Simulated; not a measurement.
Runs of the program on MnPt3. The structure is cubic, space group Pm-3m (No. 221). The conventional cell has a = 3.900 Å, b = 3.900 Å, c = 3.900 Å, α = 90.00°, β = 90.00°, γ = 90.00°. Pt (site symmetry 4/mmm) has 8 Pt at 2.76 Å and 4 Mn at 2.76 Å as nearest neighbours. Around Mn (site symmetry m-3m) lie 12 Pt at 2.76 Å.

| task | level | spin | fixed moment (μB) | k mesh | cutoff (eV) | points for each segment of the path | gap on the mesh (eV) | pressure (GPa) | moment (μB) |
| --- | --- | --- | --- | --- | --- | --- | --- | --- | --- |
| single point | PBE | collinear, ferromagnetic start | 6.0 | 6 × 6 × 6 | 420 | - | - | 9.6 | 6.00 |
| single point | PBE | collinear, ferromagnetic start | 8.0 | 6 × 6 × 6 | 420 | - | - | (a) | 8.00 |
| single point | PBE | collinear, ferromagnetic start | 2.0 | 6 × 6 × 6 | 420 | - | - | 1.6 | 2.00 |
| single point | PBE | collinear, ferromagnetic start | 1.0 | 6 × 6 × 6 | 420 | - | - | -1.4 | 1.00 |
| single point | PBE | collinear, ferromagnetic start | 4.0 | 6 × 6 × 6 | 420 | - | - | 4.9 | 4.00 |
| band structure | r2SCAN | non-collinear, ferromagnetic start, SOC | - | 7 × 7 × 7 | 500 | 14 | none | 0.8 | 4.42 |
| band structure | r2SCAN | collinear, ferromagnetic start | - | 7 × 7 × 7 | 500 | 14 | none | 1.2 | 4.41 |
| single point | PBE | collinear, program default start | 0.0 | 6 × 6 × 6 | 420 | - | - | -5.5 | 0.00 |
| single point | PBE | collinear, ferromagnetic start | 5.0 | 6 × 6 × 6 | 420 | - | - | 5.9 | 5.00 |
| single point | PBE | collinear, ferromagnetic start | 3.0 | 6 × 6 × 6 | 420 | - | - | (b) | 3.00 |

Alike in all rows: potentials or basis built-in PAW; cell as given; smearing fermi-dirac 0.05 eV.

Q: Fill in the values left out.

A: (a) 20.3; (b) 5.0.

Caveats: the total moment is fixed, so each spin has its own Fermi level (some runs); the thresholds are loose for stress (some runs); the magnetic or orbital state may not be the lowest (some runs); the PAW data sets come from PBE, with cores solved anew for the run's functional, which leaves a small shift of forces and pressure (some runs); spin-orbit coupling is left out, which moves the levels of the heavy elements (some runs).

A k mesh can miss the band edges, and rows without SOC leave out spin-orbit coupling on Pt.

A gap of «none» marks a metal or a gap under the smearing width.

Wall time of the runs with 4 atoms in the input: PBE single point (8 runs), 2.6 to 5.8 s each; r2SCAN band structure, 25 s; r2SCAN band structure with spin-orbit coupling, 3.8 min. They ran on 2 threads of Arm Neoverse V2. Launch command: `dft run input.yaml --threads 2 --pin off --max-ram 5632MiB --backend cpu --events-out ev --progress --plain --runs-dir out`. The times give a sense of scale, and aren't a controlled comparison. The hosts were shared with other jobs. The program was a development build.
